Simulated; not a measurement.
**Structure relaxation of Al3Pt5**

Theory: DFT PBE, scalar-relativistic, plane waves, PAW. Cutoff 420 eV, Γ-centred k mesh, Gaussian smearing, no spin polarisation in the final step.

A relaxed cell is given with its space group left out.

```
Al Pt
1.0
     5.46894    0.00000    0.00000
     0.00000   10.87411    0.00000
     0.00000    0.00000    4.00148
Al Pt
6 10
Cartesian
  0.9966 6.9576 2.0007
  4.4723 3.9166 2.0007
  3.7311 9.3536 2.0007
  1.7378 1.5205 2.0007
  2.7345 5.4371 0.0000
  0.0000 0.0000 0.0000
  1.6009 4.2700 2.0007
  3.8681 6.6041 2.0007
  4.3354 1.1670 2.0007
  1.1336 9.7071 2.0007
  2.3523 7.9539 0.0000
  3.1166 2.9202 0.0000
  5.0868 8.3573 0.0000
  0.3822 2.5168 0.0000
  2.7345 0.0000 0.0000
  0.0000 5.4371 0.0000
```

Formation energies are uncorrected and refer to the elements' standard structures at the same level.

What space group does it have?

Pbam (No. 55). Conventional cell: a = 5.469 Å, b = 10.874 Å, c = 4.001 Å. Al on Wyckoff site h (4 atoms of the primitive cell) is coordinated by 10 Pt at 2.61–2.89 Å and 2 Al at 3.06 Å; Al on Wyckoff site a (2 atoms of the primitive cell) has 6 Pt at 2.55–2.58 Å, 2 Pt at 2.73 Å and 4 Al at 3.06 Å; Pt on Wyckoff site h (4 atoms of the primitive cell) is coordinated by 6 Al at 2.58–2.89 Å, 6 Pt at 2.82–2.93 Å and 1 Pt at 3.25 Å; around Pt on Wyckoff site g (4 atoms of the primitive cell) lie 3 Al at 2.55–2.61 Å, 7 Pt at 2.76–2.95 Å and 2 Al at 2.80 Å.

What is its formation energy per atom?

-0.90 eV/atom.

Is it a metal?

Yes, bands cross the Fermi level on the 8×4×10 mesh.

The final run used a 8×4×10 mesh on its 16-atom cell and 0.10 eV smearing. For metals, differences of a few meV/atom aren't resolved. Spin–orbit coupling is left out.

Cost: 3 runs of about 22 core-minutes in all, on Arm Neoverse V1 (shared hosts).